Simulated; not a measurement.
Crystal: GdIn3.

```
Gd In
1.0
     4.63934    0.00000    0.00000
     0.00000    4.63934    0.00000
     0.00000    0.00000    4.63934
Gd In
1 3
Direct
  0.00000 0.00000 0.00000
  0.50000 0.50000 0.00000
  0.00000 0.50000 0.50000
  0.50000 0.00000 0.50000
```

The cell comes from a database or a generator and needn't be the stable form of this composition.

Base run:

* Program: an electronic-structure code
* Functional: LDA
* Potentials or basis: all-electron LAPW, scalar-relativistic
* Cutoff: 170 eV
* Density cutoff: 679 eV
* Basis error allowed: 0.002 eV/atom
* k mesh: 6 × 6 × 6
* Occupations: fermi-dirac, width 0.05 eV
* Spin: collinear spin, ferromagnetic start
* Starting moments: [7.0, 0.0, 0.0, 0.0] μB

Its results: pressure -4.2 GPa; net moment 7.00 μB per cell; site moments Gd +7.01; In -0.01 μB.

The run is repeated on the same cell with these changes: functional from LDA to PBEsol. What comes out?

Pressure -2.1 GPa; net moment 7.02 μB per cell; site moments Gd +7.04; In -0.02 μB.

PBEsol binds less tightly than LDA, so the same cell stands under more pressure.

Caveats: an open f shell can end in a state above the lowest.

Not every run made on this cell is shown here.

Wall time of the runs with 4 atoms in the input: PBEsol band structure, 80 s; LDA band structure, 81 s. They ran on 4 threads of Intel Xeon at 2.5 GHz (Skylake/Cascade Lake). Each time covers all that its run computed. The hosts were shared, and the program was a development build.
